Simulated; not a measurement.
**AlP on a mismatched substrate**

These are results of DFT PBE, scalar-relativistic, plane waves, PAW, not measurements. Settings: 420 eV cutoff, 12×12×4 k-mesh, Gaussian smearing of 0.02 eV, no spin polarisation.

The relaxed crystal:

```xyz
4
Lattice="3.8876 0.0000 0.0000 -1.9438 3.3668 0.0000 0.0000 0.0000 6.3808" Properties=species:S:1:pos:R:3 pbc="T T T"
Al    0.0000    2.2445    0.0003
Al    1.9438    1.1223    3.1907
P     0.0000    2.2445    2.3925
P     1.9438    1.1223    5.5829
```

The a-b plane is strained alike in both directions, as on a substrate, while c and the atoms relax within the symmetry that the strain leaves. Stress is positive in compression; energies are free energies at the smearing used, per atom.

```csv
strain (%),c (Å),σ in plane (GPa),ΔE (meV/atom)
-4.5,6.5334,9.43,52.52
-3.0,6.4810,6.05,22.88
-1.5,6.4296,2.92,5.61
+0.0,6.3808,0.02,0.00
+1.5,6.3357,-2.64,5.27
+3.0,6.2943,-5.05,20.59
+4.5,6.2540,-7.18,45.08
```

Question: Get the biaxial modulus twice, from the stresses and from the energies of the innermost pair.

Answer: From stress: M = −Δσ/Δε = (2.92 − (-2.64)) / 0.030 = 185 GPa. Two in-plane directions each store σε/2, so the energy density is Mε²: M = (mean ΔE)/(V ε²) = 5.44 meV / (20.879 Å³ × 0.015²) × 0.16022 GPa Å³/meV = 186 GPa. The two agree.

Question: How well does Mε², with M from the stresses, predict the outermost points?

Answer: 48.9 meV predicted against 52.5 computed at -4.5 %; 48.9 meV predicted against 45.1 computed at +4.5 %. Compression costs more than stretching, the usual sign of bonds that stiffen as they shorten.

Question: How does c respond, and up to what thickness can a film with 1 % or 2 % misfit stay coherent on a thick substrate?

Answer: c answers with ε_c = −0.49 ε. In an isotropic solid that ratio is 2ν/(1 − ν), so ν = r/(2 + r) = 0.20. A film of thickness h stores Mε²h per area, 18.5 mJ/m² per nm at 1 %. The Matthews–Blakeslee balance for pure edge misfit dislocations, h = b/(8πf(1 + ν)) × (ln(h/b) + 1), with b taken as the in-plane vector a = 3.89 Å, solved by iteration, gives 4.4 nm at f = 1 % and 1.5 nm at 2 %. This is an isotropic estimate in which the moduli cancel; the real Burgers vector, glide system, anisotropy and slow kinetics can shift it by a factor of a few, mostly upward.

This wurtzite form isn't the usual stable structure of the compound.

Timing: 14 of the runs behind this (inputs of 4 atoms) needed 4.2 to 41 s of wall time each (median 12 s), on one thread of Arm Neoverse V1 or Intel Xeon Platinum 8259CL (Skylake/Cascade Lake). Of these: PBE single point, 4.2 s; PBE cell relaxation (6 runs), 25 to 41 s each. Launch command: `dft run input.yaml --threads 1 --pin off --max-ram 2560MiB --backend cpu --events-out ev --progress --plain --runs-dir out`. This isn't a like-for-like benchmark. The hosts were shared, so the times are rough. The program was a development build.
